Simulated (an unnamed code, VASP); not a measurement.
**Sb: VASP beside the unnamed code**

INCAR

```
ALGO = Fast ; EDIFF = 1E-6
EDIFFG = -0.005 ; ENCUT = 600
GGA = PE ; IBRION = 2
ISIF = 3 ; ISMEAR = -1
LASPH = True ; LCHARG = False
LREAL = False ; LWAVE = False
NELM = 80 ; NSW = 100
PREC = Accurate ; SIGMA = 0.05
```

Contents of KPOINTS:

```
k-points
0
Gamma
  11 11 7
```

POSCAR

```
Sb
1.0
    3.2963613365      0.0000000000      0.0000000000
   -1.6481806682      2.8547326575      0.0000000000
    0.0000000000      0.0000000000      5.1771681051
Sb
2
Direct
    0.3333333333      0.6666666667      0.2500000000
    0.6666666667      0.3333333333      0.7500000000
```

Input for the unnamed code:

```yaml
crystal:
  lattice:
    - [3.2963613365, 0.0, 0.0]
    - [-1.6481806682, 2.8547326575, 0.0]
    - [0.0, 0.0, 5.1771681051]
  atoms:
    - { symbol: Sb, position: [0.3333333333, 0.6666666667, 0.25] }
    - { symbol: Sb, position: [0.6666666667, 0.3333333333, 0.75] }
kpoints:
  mp_grid: { grid: [11, 11, 7] }
scf:
  occupations: { method: fermi_dirac, width: 0.05 }
hamiltonian:
  xc: pbe
  pseudopotentials: { kind: paw }
output:
  forces: true
  stress: true
  efg: { contact_densities: true }
relax:
  f_tol: 0.005
  max_steps: 80
  cell: {}
```

Alike in both runs: task relaxation of cell and atoms; functional PBE; k mesh 11 × 11 × 7; occupations fermi-dirac, width 0.05 eV; no spin polarisation.

|  | VASP | unnamed code |
| --- | --- | --- |
| version | VASP 6.6.1 | unnamed code |
| potentials or method | VASP PAW PBE potentials, release 64 (Sb) | PAW with the unnamed code's default frozen-core files, scalar-relativistic |
| plane-wave cutoff (eV) | 600 | 420 |
| valence electrons in the cell | 10 | 30 |

```csv
,VASP,unnamed code,unnamed code less VASP
relaxed volume (Å³/atom),27.32,27.40,+0.076
relaxed cell length with the largest relative difference (Å),3.433,3.437,+0.0042
energy change over the relaxation (meV/atom),-74,-76,-2.7
```

The two sets of potentials don't hold the same shells in valence. The unnamed code warned: «gradients_without_spin_orbit».

The runs have no spin-orbit coupling, so splittings on Sb are missing. Zero-point motion and thermal expansion aren't in these numbers. PBE usually gives volumes a little too large and moduli too small.

How long it took:

|  | VASP | unnamed code |
| --- | --- | --- |
| wall time | not given | 16 s |
| run on | 1 core | 1 thread |
| processor | Intel Xeon Platinum 8488C (Sapphire Rapids) | not recorded |
| launch command | `mpirun -np 1 vasp_std > vasp.out` | `dft run input.yaml --threads 1 --pin off --max-ram 2048MiB --backend cpu --events-out ev --progress --plain --runs-dir out` |

Each run was timed once on a host shared with other jobs, which can slow it. The unnamed code's time covers its whole relaxation, of 8 steps. The unnamed code was a development build.
